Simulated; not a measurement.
# CrAgS$_{2}$: all-electron results

```
Cr Ag S
1.0
     1.74870    1.00961    6.82700
    -1.74870    1.00961    6.82700
     0.00000   -2.01922    6.82700
Cr Ag S
1 1 2
Cartesian
  0.0000 0.0000 0.0000
  0.0000 0.0000 3.1950
  0.0000 0.0000 5.5565
  0.0000 0.0000 15.0351
```

Atom numbers follow the list: Cr1, Ag2, S3, S4.

The conventional cell has a = 3.497 Å, b = 3.497 Å, c = 20.481 Å, α = 90.00°, β = 90.00°, γ = 120.00°. Around Cr (atom 1) lie 6 S at 2.39 to 2.45 Å. Around Ag (atom 2) lie 4 S at 2.36 to 2.71 Å. S (atom 3) has 1 Ag at 2.36 Å and 3 Cr at 2.39 Å as nearest neighbours. S (atom 4) has 3 Cr at 2.45 Å and 3 Ag at 2.71 Å as nearest neighbours.

The structure is an experimental refinement, used without relaxation. It differs from other determinations.

The magnetic state is the one reached from the start moments; no search over orders was made, so it needn't be the ground state.

Methods: DFT, PBE, all-electron LAPW, scalar-relativistic; DFT, PBE, PAW with the program's default frozen-core files, scalar-relativistic; DFT, PBE, all-electron PAW with datasets made for the crystal, scalar-relativistic.

For LAPW: a Γ-centred 11×11×11 k mesh, Fermi–Dirac smearing of 0.08 eV, basis error target 0.5 meV/atom, spin-polarised from start moments Cr1 3 μB. PAW takes a cutoff of 420 eV at this cell. The crystal-made all-electron datasets (AE datasets) take a cutoff of 300 eV at this cell. The runs share mesh, smearing and spin set-up. Values come from LAPW unless marked.

```
Pressure at this cell                                                                                                  : 1.12 GPa
Band gap                                                                                                               : 0.73 eV, indirect from the line Γ–S0 (0, 0.341, -0.341) to F (-0.5, 0, -0.5)
Largest force                                                                                                          : 0.01062 Ha/bohr on S3
Moment of the cell                                                                                                     : 3.00 μB
Moments in the spheres                                                                                                 : Cr1 2.90, Ag2 0.02, S3 -0.05, S4 -0.02 μB
Smallest direct gap on the path                                                                                        : 0.93 eV
Löwdin charges (with 0.23 e of the cell spilling out of the atomic basis, so their sizes and signs hang on that basis) : Cr1 0.68, Ag2 0.53, S3 -0.42, S4 -0.56 e
Bader charges (from the PAW run)                                                                                       : Cr1 +1.29, Ag2 +0.39, S3 -0.80, S4 -0.88 e
Contact hyperfine fields (crystal-made datasets)                                                                       : Cr1 -6.2, Ag2 17.6, S3 -2.1, S4 1.6 T, core polarisation included, positive along the moment of the spin-up electrons
Volume per atom                                                                                                        : 18.08 Å³
```

Time and hardware: 3 timed runs behind this (inputs of 4 atoms) needed 76 s to 5.5 min of wall time each, on one thread (processor not recorded). The program was a development build.
